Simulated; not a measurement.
Geometry optimisation: input, command and trajectory.

```yaml
crystal:
  lattice:
    - [2.0331740327, -3.3080973848, 0.0]
    - [2.0331740327, 3.3080973848, 0.0]
    - [0.0, 0.0, 5.9578621008]
  atoms:
    - { symbol: Si, position: [0.0778306971, 0.9221693029, 0.7497672422] }
    - { symbol: Si, position: [0.5778306971, 0.4221693029, 0.2502327578] }
    - { symbol: Si, position: [0.9221693029, 0.0778306971, 0.2502327578] }
    - { symbol: Si, position: [0.4221693029, 0.5778306971, 0.7497672422] }
basis:
  ecutwfc: 420
kpoints:
  mp_grid: { grid: [12, 12, 8] }
hamiltonian:
  xc: pbe
scf:
  occupations: { method: gaussian, width: 0.1 }
output:
  forces: true
  stress: true
  eigenvalues: true
  write_density: true
  write_potential: true
  elf: true
  volumetric_format: npy
relax:
  adjacent_minimum: "off"
  f_tol: 0.01
  max_steps: 60
  cell: { stress_tol: 0.1 }
```

```bash
dft run input.yaml --threads 1 --pin off --max-ram 2560MiB --backend cpu --events-out ev --progress --plain --runs-dir out
```

Computed with an electronic-structure code, DFT PBE, scalar-relativistic, plane waves, PAW.

Of 13 frames 9 are shown, positions in Å and forces in eV/Å; the SCF threshold varies from step to step. Steps run on the plane waves of an earlier cell, with a Pulay correction in the pressure. The basis is chosen afresh for the last frame, the zero of the energies, and at times for earlier ones too; energy and pressure step there, also at an unchanged geometry. Here that happened at step 11 (-2 meV/atom, 0.1 GPa); the frames before carry an error of that size.

```xyz
4
Lattice="2.0332 -3.3081 0.0000 2.0332 3.3081 0.0000 0.0000 0.0000 5.9579" Properties=species:S:1:pos:R:3:forces:R:3 pbc="T T T" step=1 free_energy_over_end_meV_per_atom=285.28 pressure_GPa=0.75
Si    2.0332    2.7932    4.4670    0.0000    0.2140   -0.0016
Si    2.0332   -0.5149    1.4909    0.0000    0.2140    0.0016
Si    2.0332   -2.7932    1.4909    0.0000   -0.2140    0.0016
Si    2.0332    0.5149    4.4670    0.0000   -0.2140   -0.0016
4
Lattice="2.0931 -3.2392 0.0000 2.0931 3.2392 0.0000 0.0000 0.0000 5.6672" Properties=species:S:1:pos:R:3:forces:R:3 pbc="T T T" step=2 free_energy_over_end_meV_per_atom=223.83 pressure_GPa=1.26
Si    2.0931    2.7636    4.2486    0.0000    0.3888   -0.0048
Si    2.0931   -0.4756    1.4186    0.0000    0.3888    0.0048
Si    2.0931   -2.7636    1.4186    0.0000   -0.3888    0.0048
Si    2.0931    0.4756    4.2486    0.0000   -0.3888   -0.0048
4
Lattice="2.2429 -3.1166 0.0000 2.2429 3.1166 0.0000 0.0000 0.0000 5.0928" Properties=species:S:1:pos:R:3:forces:R:3 pbc="T T T" step=4 free_energy_over_end_meV_per_atom=52.18 pressure_GPa=1.20
Si    2.2429    2.7328    3.8163    0.0000    0.0688    0.0096
Si    2.2429   -0.3838    1.2765    0.0000    0.0688   -0.0096
Si    2.2429   -2.7328    1.2765    0.0000   -0.0688   -0.0096
Si    2.2429    0.3838    3.8163    0.0000   -0.0688    0.0096
4
Lattice="2.3390 -3.0904 0.0000 2.3390 3.0904 0.0000 0.0000 0.0000 4.8007" Properties=species:S:1:pos:R:3:forces:R:3 pbc="T T T" step=5 free_energy_over_end_meV_per_atom=9.08 pressure_GPa=1.81
Si    2.3390    2.7129    3.6009    0.0000    0.2920   -0.0038
Si    2.3390   -0.3775    1.1998    0.0000    0.2920    0.0038
Si    2.3390   -2.7129    1.1998    0.0000   -0.2920    0.0038
Si    2.3390    0.3775    3.6009    0.0000   -0.2920   -0.0038
4
Lattice="2.3901 -3.1105 0.0000 2.3901 3.1105 0.0000 0.0000 0.0000 4.8143" Properties=species:S:1:pos:R:3:forces:R:3 pbc="T T T" step=6 free_energy_over_end_meV_per_atom=4.79 pressure_GPa=-1.50
Si    2.3901    2.7510    3.6124    0.0000   -0.1450   -0.0189
Si    2.3901   -0.3594    1.2019    0.0000   -0.1450    0.0189
Si    2.3901   -2.7510    1.2019    0.0000    0.1450    0.0189
Si    2.3901    0.3594    3.6124    0.0000    0.1450   -0.0189
4
Lattice="2.3933 -3.1005 0.0000 2.3933 3.1005 0.0000 0.0000 0.0000 4.7513" Properties=species:S:1:pos:R:3:forces:R:3 pbc="T T T" step=8 free_energy_over_end_meV_per_atom=2.10 pressure_GPa=0.04
Si    2.3933    2.7345    3.5639    0.0000    0.0223   -0.0051
Si    2.3933   -0.3660    1.1875    0.0000    0.0223    0.0051
Si    2.3933   -2.7345    1.1875    0.0000   -0.0223    0.0051
Si    2.3933    0.3660    3.5639    0.0000   -0.0223   -0.0051
4
Lattice="2.3972 -3.0934 0.0000 2.3972 3.0934 0.0000 0.0000 0.0000 4.7553" Properties=species:S:1:pos:R:3:forces:R:3 pbc="T T T" step=9 free_energy_over_end_meV_per_atom=2.05 pressure_GPa=-0.02
Si    2.3972    2.7309    3.5664    0.0000   -0.0019    0.0008
Si    2.3972   -0.3625    1.1889    0.0000   -0.0019   -0.0008
Si    2.3972   -2.7309    1.1889    0.0000    0.0019   -0.0008
Si    2.3972    0.3625    3.5664    0.0000    0.0019    0.0008
4
Lattice="2.3958 -3.0955 0.0000 2.3958 3.0955 0.0000 0.0000 0.0000 4.7542" Properties=species:S:1:pos:R:3:forces:R:3 pbc="T T T" step=10 free_energy_over_end_meV_per_atom=2.05 pressure_GPa=0.00
Si    2.3958    2.7322    3.5656    0.0000   -0.0007   -0.0001
Si    2.3958   -0.3633    1.1885    0.0000   -0.0007    0.0001
Si    2.3958   -2.7322    1.1885    0.0000    0.0007    0.0001
Si    2.3958    0.3633    3.5656    0.0000    0.0007   -0.0001
4
Lattice="2.3995 -3.0948 0.0000 2.3995 3.0948 0.0000 0.0000 0.0000 4.7512" Properties=species:S:1:pos:R:3:forces:R:3 pbc="T T T" step=13 free_energy_over_end_meV_per_atom=0.00 pressure_GPa=0.03
Si    2.3995    2.7319    3.5634    0.0000    0.0029    0.0000
Si    2.3995   -0.3629    1.1878    0.0000    0.0029    0.0000
Si    2.3995   -2.7319    1.1878    0.0000   -0.0029    0.0000
Si    2.3995    0.3629    3.5634    0.0000   -0.0029    0.0000
```

The run took 74 s on 1 thread of Intel(R) Xeon(R) 6975P-C (Granite Rapids), on a shared host, peak memory 0.56 GiB.